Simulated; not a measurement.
## AgBr with Na replacing Ag: Gradients around a point defect

Defect: Na replacing Ag, neutral cell, 54 atoms; a supercell of AgBr (rock salt type, Fm-3m) built from a Materials Project structure (computed, not necessarily an observed phase), with the ions relaxed around the defect (PBE).

```cif
data_NaAg26Br27
_symmetry_space_group_name_H-M 'Fm-3m'
_symmetry_Int_Tables_number 225
_cell_length_a 17.3530
_cell_length_b 17.3530
_cell_length_c 17.3530
_cell_angle_alpha 90.000
_cell_angle_beta 90.000
_cell_angle_gamma 90.000
loop_
_atom_site_label
_atom_site_type_symbol
_atom_site_symmetry_multiplicity
_atom_site_Wyckoff_symbol
_atom_site_fract_x
_atom_site_fract_y
_atom_site_fract_z
Na Na 4 a 0.0000 0.0000 0.0000
Ag2 Ag 48 h 0.1666 0.1666 0.0000
Ag5 Ag 32 f 0.3333 0.1667 0.1667
Ag15 Ag 24 e 0.5000 0.5000 0.3344
Br28 Br 32 f 0.1667 0.1667 0.1667
Br30 Br 24 e 0.5000 0.5000 0.1695
Br32 Br 48 i 0.5000 0.3331 0.3331
Br41 Br 4 b 0.5000 0.5000 0.5000
```

One atom of each set is listed; the run and its k-mesh use a cell of 54 atoms with edges of 12.27, 12.27, 12.27 Å.

Level of theory: DFT, PBE, plane waves and PAW, scalar-relativistic, 420 eV cutoff, Γ-centred 2×2×2 k-points, Fermi–Dirac smearing 0.01 eV.

V_zz is the principal component of the electric field gradient with the largest magnitude, η = (V_xx − V_yy)/V_zz and C_Q = eQV_zz/h.

Moments used: Q(23Na) = 104.0 mb; Q(79Br) = 308.7 mb. A dash for C_Q marks nuclei without such a moment.

Task: List the sites by distance from the defect with their parameters.

Result: The run is not spin-polarised.

| site | atoms alike | distance (Å) | V_zz (10²¹ V/m²) | η | C_Q (MHz) |
| --- | --- | --- | --- | --- | --- |
| Na | 1 | 0.00 | 0.00 | – | 0 |
| Br30 | 6 | 2.94 | -5.99 | 0.00 | -44.7 |
| Ag2 | 12 | 4.09 | 0.11 | 0.95 | – |
| Br28 | 8 | 5.01 | 0.18 | 0.00 | 1.33 |
| Ag15 | 6 | 5.80 | -0.50 | 0.00 | – |
| Br32 | 12 | 6.47 | -0.55 | 0.23 | -4.07 |
| Ag5 | 8 | 7.08 | 0.026 | 0.00 | – |
| Br41 | 1 | 8.68 | 0.00 | – | 0 |

In the pure host every site is cubic and has no gradient, so all of these come from the defect and its images; values under about 0.05 can also be noise of the relaxation.

The impurity has 6 Br at 2.94 Å.

The defect repeats with the cell of 54 atoms, so it feels its images. Br32, Ag5 and Br41 lie about as near to a second image as to the first, so V_zz and η there (zeros too) aren't those beside a lone defect. The relaxation keeps the site symmetry m-3m of the start, so the impurity can't leave its site; a start off the site could end lower. Without spin–orbit coupling (the program notes it for Ag) the gradients can shift by some per cent, and by up to a factor of two as the program warns. With a gap of 0.7 eV on this mesh, small gradients can still move by 0.1 × 10²¹ V/m² or more as the k-mesh gets denser. Where η is near 1 the sign of V_zz means little.

The run behind this (54 atoms in its input) needed 69 s of wall time on 4 threads of Intel Xeon Platinum 8375C (Ice Lake). Command: `dft run input.yaml --threads 4 --pin off --max-ram 8192MiB --backend cpu --events-out ev --progress --plain --runs-dir out`. The machine was shared with other jobs. The program was a development build.
